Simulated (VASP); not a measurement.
Write the native input for VASP 6.6.1 that does the following.

```
Task                   : relaxation of cell and atoms
Functional             : BLYP
Potentials or basis    : VASP PAW PBE potentials, release 64 (Hg, Y_sv)
Cutoff                 : 600 eV
k mesh                 : 7 × 7 × 7
Occupations            : fermi-dirac, width 0.05 eV
Spin                   : no spin polarisation
Further INCAR settings : ALGO = Normal; EDIFF = 1e-07; IBRION = 2; EDIFFG = -0.01; NSW = 60; ISIF = 3
```

The structure of YHg lies in POSCAR:

```
YHg
1.0
    3.6800000000      0.0000000000      0.0000000000
    0.0000000000      3.6800000000      0.0000000000
    0.0000000000      0.0000000000      3.6800000000
Hg Y
1 1
Direct
    0.0000000000      0.0000000000      0.0000000000
    0.5000000000      0.5000000000      0.5000000000
```

The input as run:

INCAR

```
PREC = Accurate
ENCUT = 600
EDIFF = 1E-7
ISMEAR = -1
SIGMA = 0.05
LREAL = F
LASPH = T
NELM = 100
ALGO = Normal
ISIF = 3
LWAVE = F
LCHARG = F
GGA = B5
ALDAX = 1.0
AGGAX = 1.0
AGGAC = 1.0
ALDAC = 0.0
IBRION = 2
NSW = 60
EDIFFG = -0.01
```

KPOINTS

```
Automatic mesh
0
Gamma
  7 7 7
```

Potentials or basis: VASP PAW PBE potentials, release 64 (Hg, Y_sv).

Run with:

```bash
$ cat potpaw_PBE.64/Hg/POTCAR potpaw_PBE.64/Y_sv/POTCAR > POTCAR
$ mpirun -np 1 vasp_std > vasp.out
```

Results of the run:

```json
{"Relaxed volume": "27.19 Å³/atom", "Relaxed cell": "a = 3.789 Å, b = 3.789 Å, c = 3.789 Å, α = 90.00°, β = 90.00°, γ = 90.00°", "Space group after relaxing (to 0.05 Å)": "Pm-3m (No. 221)", "Energy gained by relaxing": "41.0 meV/atom", "Ionic steps": "3", "Pressure after relaxing": "0.0 GPa", "Band gap on the k mesh": "none (metal or under the smearing width)"}
```

Caveat: the PAW data sets were made with another functional, which shifts forces and pressure a little.

Run time: 78 s on 1 thread of AMD EPYC 9R45 96-Core Processor (Zen 5) (shared host), peak memory 0.17 GiB.
